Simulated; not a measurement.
Stoichiometric slabs of InP (Fm-3m (No. 225)), cut along different planes. They are 8 to 11 Å thick, cut from the relaxed bulk and then relaxed; γ is the mean of both faces, φ the top face's.

```
In P
1.0
     0.00000    2.72957    2.72957
     2.72957    0.00000    2.72957
     2.72957    2.72957    0.00000
In P
1 1
Direct
  0.00000 0.00000 0.00000
  0.50000 0.50000 0.50000
```

The calculation used an electronic-structure code, DFT PBEsol, scalar-relativistic, plane waves, PAW. Cutoff 420 eV, k spacing 0.19 to 0.25 Å⁻¹, dipole correction; spin where the bulk is magnetic.

```
          slab cell (Å²)  γ as cut (J/m²)  γ relaxed (J/m²)  φ (eV) bulk gap (eV)
(110), InP/InP       21.1             0.81              0.73    4.74            0.0
   (111), In/P       12.9             1.31              1.24    4.47            0.0
```

(1) Estimate γ for (100), InP/InP (cell 14.9 Å², bulk gap 0.0 eV).

(2) Which of these faces must appear on a crystal's equilibrium shape?

Where a slab's two faces differ, γ is their mean, each face has its own, which moves with the chemical potentials, and such polar cuts usually reconstruct, which these small cells can't show; the order above holds for the means.

Results:

(1) 0.49 J/m² as cut and 0.45 J/m² relaxed, the lowest of the 3.

(2) By Wulff's rule each face lies at a distance from the centre in proportion to its γ, so the lowest, (100), InP/InP at 0.45 J/m², lies nearest and is sure to appear among those computed; areas also depend on angles and on how many equivalent faces there are.

The reference crystal is the rock-salt form of InP, which isn't its usual structure.

Timing: 12 of the runs behind this took 3.8 s to 15 min of wall time each (median 28 s), on 1 to 2 threads of various AMD EPYC and Arm Neoverse processors (where recorded). Among them: PBEsol cell relaxation (2 atoms), 14 s on 2 threads; PBEsol single point (6 runs, 2 to 12 atoms), 3.8 s to 3.6 min each on one thread; PBEsol relaxation (3 runs, 8 to 12 atoms), 54 s to 15 min each on one thread. This isn't a like-for-like benchmark. Some hosts were shared, and the program was a development build.
